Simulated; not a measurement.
MnSe under changes of volume

One of the cells (24.642 Å³/atom); the others are scaled copies at fixed shape and fractional positions:

```
Se Mn
1.0
     0.00000    2.91000    2.91000
     2.91000    0.00000    2.91000
     2.91000    2.91000    0.00000
Se Mn
1 1
Cartesian
  4.3650 4.3650 4.3650
  0.0000 0.0000 0.0000
```

| Item | Value |
| --- | --- |
| Program | unnamed code |
| Functional | PBEsol |
| Potentials or basis | built-in PAW |
| Cutoff | 420 eV (not typed: the program's choice for these potentials) |
| k mesh | 8 × 8 × 8 |
| Occupations | fermi-dirac, width 0.05 eV |
| Spin | collinear spin, ferromagnetic start |
| Starting moments | [0.0, 4.0] μB |

| volume (Å³/atom) | energy over the lowest point (meV/atom) | pressure (GPa) | moment (μB per cell) |
| --- | --- | --- | --- |
| 23.164 | ? | ? | ? |
| 23.656 | 4.55 | 1.5 | 4.79 |
| 24.149 | 0.80 | 0.6 | 4.84 |
| 24.642 | 0.00 | -0.3 | 4.87 |
| 25.135 | 2.27 | -1.2 | 4.90 |
| 25.628 | 6.83 | -1.9 | 4.94 |
| 26.121 | 13.35 | -2.6 | 4.97 |

**Question.** What does the run at 23.164 Å³/atom give?

**Answer.** Energy over the lowest point 10.63 meV/atom; pressure 2.3 GPa; moment 4.71 μB per cell.

Worked out: A Birch-Murnaghan fit of order 3 (a polynomial in V^(-2/3)) to the other rows has its minimum at 24.50 Å³/atom with B0 = V·E''(V) = 47 GPa and B' = 6.6. It gives 12.17 meV/atom at 23.164 Å³/atom, against the run's 10.63, and -dE/dV = 3.1 GPa, against 2.3. A straight line through the other rows of the moment, of slope 0.0713 μB per Å³/atom, extrapolates to 4.76 μB, against the run's 4.71.

Energies are extrapolated to zero smearing.

Caveats: a cell with one magnetic atom can't hold antiferromagnetic order, which such compounds often take; the PAW data sets come from PBE, with cores solved anew for the run's functional, which leaves a small shift of forces and pressure.

Time and hardware: 7 timed runs behind this (PBEsol single point; inputs of 2 atoms) needed 6.5 to 7.5 s of wall time each (median 7.1 s), on one thread of Intel Xeon at 2.3 GHz. Launch command: `dft run input.yaml --threads 1 --pin off --max-ram 3584MiB --backend cpu --events-out ev --progress --plain --runs-dir out`. The hosts were shared, and the program was a development build.
